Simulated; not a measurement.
## InP3: field gradients at two levels of theory

Cell: a structure deposited in the COD whose atoms were relaxed with PBE, the cell held.

```
In P
1.0
     3.72450    2.15034    3.29500
    -3.72450    2.15034    3.29500
     0.00000   -4.30068    3.29500
In P
2 6
Cartesian
  0.0000 0.0000 2.7095
  0.0000 0.0000 7.1755
  2.0615 -1.1902 6.0382
  0.0000 2.3805 6.0382
  -2.0615 -1.1902 6.0382
  -2.0615 1.1902 3.8468
  2.0615 1.1902 3.8468
  0.0000 -2.3805 3.8468
```

Sites (sets of like atoms) are named by element and the number of their first atom in this list.

First run. Level of theory: DFT, PBE, plane waves and PAW, scalar-relativistic, 420 eV cutoff, Γ-centred 9×9×9 k-points, Fermi–Dirac smearing 0.05 eV.

```tsv
site	atom	V_zz (10²¹ V/m²)	η
In	1	5.73	0.00
P	3	-4.85	0.87
```

Second run. The same atoms and settings, except that spin–orbit coupling is included (fully relativistic PAW files).

Question: Given the first result, estimate the second.

Answer: 

| site | atom | V_zz | η | change of V_zz |
| --- | --- | --- | --- | --- |
| In | 1 | 5.72 | 0.00 | -0.01 |
| P | 3 | -4.83 | 0.87 | +0.02 |

No V_zz moves by more than 0.03.

With no gap above 0.1 eV, as in a metal, the gradients can converge slowly in k.

Of two timed runs behind this (inputs of 8 atoms), the shorter needed 61 s of wall time and the longer 3.3 min, on one thread of Intel Xeon Platinum 8488C (Sapphire Rapids). Launch command: `dft run input.yaml --threads 1 --pin off --max-ram 3072MiB --backend cpu --events-out ev --progress --plain --runs-dir out`. The hosts were shared, and the program was a development build.
